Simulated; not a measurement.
Runs of the program on TaP. It takes space group I4_1md (No. 109, tetragonal). The conventional cell has a = 3.325 Å, b = 3.325 Å, c = 11.401 Å, α = 90.00°, β = 90.00°, γ = 90.00°. Ta (site symmetry 2mm) has 6 P at 2.53 to 2.54 Å as nearest neighbours. Around P (site symmetry 2mm) lie 6 Ta at 2.53 to 2.54 Å. The cell is a database's computed one.

| task | level | spin | cell | k mesh | points for each segment of the path | gap on the mesh (eV) | pressure (GPa) | relaxed volume (Å³/atom) | largest force (eV/Å) |
| --- | --- | --- | --- | --- | --- | --- | --- | --- | --- |
| band structure | LDA | SOC, no magnetisation | as given | 8 × 8 × 8 | 14 | none | (b) | - | 0.02 |
| relaxation of cell and atoms | revPBE | off | relaxed | 11 × 11 × 11 | - | - | 0.0 | (a) | - |
| band structure | BLYP | off | as given | 11 × 11 × 11 | 14 | none | 10.4 | - | - |
| relaxation of cell and atoms | PBEsol | off | relaxed | 11 × 11 × 11 | - | - | 0.0 | 15.44 | - |
| band structure | PBEsol | off | as given | 11 × 11 × 11 | 14 | none | -4.2 | - | 0.01 |
| band structure | RPBE | off | as given | 11 × 11 × 11 | 14 | none | 4.6 | - | 0.01 |
| band structure | PBEsol | SOC, no magnetisation | as given | 8 × 8 × 8 | 14 | none | -4.3 | - | 0.02 |
| band structure | revPBE | off | as given | 11 × 11 × 11 | 14 | none | 3.8 | - | 0.01 |

Alike in all rows: potentials or basis built-in PAW; cutoff (eV) 420; smearing fermi-dirac 0.05 eV.

Fill in the values left out.

(a) 16.05; (b) -8.0.

Caveats: the PAW data sets come from PBE, with cores solved anew for the run's functional, which leaves a small shift of forces and pressure; spin-orbit coupling is left out, which moves the levels of the heavy elements (some runs); the plane-wave basis is chosen anew once the cell has moved, so the energies of steps on either side of that aren't comparable (some runs).

A k mesh can miss the band edges, and rows without SOC leave out spin-orbit coupling on Ta.

A gap of «none» marks a metal or a gap under the smearing width.

Time and hardware: 8 timed runs behind this (inputs of 4 atoms) took 14 s to 2.1 min of wall time each (median 33 s), on 1 to 2 threads of Intel Xeon Platinum 8175M (Skylake/Cascade Lake) or Intel Xeon at 2.3 GHz. Of these: BLYP band structure, 14 s on 2 threads; revPBE band structure, 20 s on 2 threads; PBEsol cell relaxation, 31 s on 2 threads; RPBE band structure, 35 s on one thread; LDA band structure with spin-orbit coupling, 2.1 min on one thread; PBEsol band structure with spin-orbit coupling, 2.1 min on one thread. This isn't a like-for-like benchmark. The hosts were shared, so the times are rough. The program was a development build.
